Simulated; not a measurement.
InSe: pressure against volume scale

Results calculated with an electronic-structure code, not measured. Periodic Kohn-Sham DFT of a crystal at fixed atoms, scaled to volume_scale times the given cell; pressure positive in compression, energy less spherical unpolarised free atoms, largest_vzz the field gradient of largest size among the nuclei.

The cell before it is scaled or strained (space group R3m, No. 160):
```
InSe
1.0
      2.0000     1.1547     8.3167
     -2.0000     1.1547     8.3167
      0.0000    -2.3094     8.3167
In Se
2 2
Direct
  0.00000 0.00000 0.00000
  0.11220 0.11220 0.11220
  0.61550 0.61550 0.61550
  0.83000 0.83000 0.83000
```

Settings of every row: method frozen-core PAW; functional PBE; relativity scalar; k mesh 7x7x7; filling fermi-dirac; smearing width 0.01 eV; wave cutoff 420 eV; paw set soft_2.

Atom start moment: 0 on all atoms.

Limits: a layered crystal: even scaling strains the bonds within the layers, so this curve is stiffer than the crystal under pressure; field gradient without spin-orbit coupling on heavy atoms.

```csv
row,volume scale,V (Å³/atom),pressure (GPa),largest V_zz (1e21 V/m^2)
1,0.94,27.081,6.988,-11.508
2,0.96,27.657,5.474,-11.242
3,0.98,28.234,4.116,-10.974
4,0.99,28.522,3.491,-10.837
5,1.01,29.098,?,?
6,1.02,29.386,1.807,-10.441
7,1.04,29.962,0.828,-10.182
8,1.06,30.538,-0.05,-9.916
```

Question: what pressure should row 5 give?

Worked fit of pressure. Take u = (V_r/V)^(2/3) − 1 with V_r = 28.522 Å³ an atom, which is twice the finite (Eulerian) strain; such expansions in the strain, on which the Birch-Murnaghan equation of state is built, carry the rest volume and the bulk modulus. The shown rows have u = 0.03517, 0.02074, 0.00679, 0, -0.0197, -0.0323, -0.04451. Least squares give pressure = 3.4908 + 90.342 × u + 251.41 × u² + 202 × u³ GPa; a parabola predicts inner rows, each left out in turn, worse (root mean square 0.0036 against 0.00041 GPa). All shown rows lie on it to the printed digit. The pressure vanishes at u = -0.0438, or V = 30.5 Å³ an atom, and there the bulk modulus at fixed shape and fractions is B = −V dP/dV = (2/3)(1 + u) dP/du = 44.3 GPa. Letting shape and atoms relax would as a rule lower it, by much in layered, chain or molecular crystals. The withheld row has u = -0.01324, so the fit gives 3.4908 + 90.342 × (-0.01324) + 251.41 × (-0.01324)² + 202 × (-0.01324)³ = 2.338 GPa.

The calculation gave 2.338 GPa. The fit meets it to the printed digit.

The other values of row 5: largest V_zz -10.572 1e21 V/m^2.

Cost: 8 timed runs behind this (inputs of 4 atoms) needed 12 to 20 s of wall time each (median 18 s), on one thread of Arm Neoverse V1 or Intel Xeon Platinum 8488C (Sapphire Rapids). Launch command: `dft run input.yaml --threads 1 --pin off --max-ram 4096MiB --backend cpu --events-out ev --progress --plain --runs-dir out`. The hosts were shared, so the times are rough. The program was a development build.
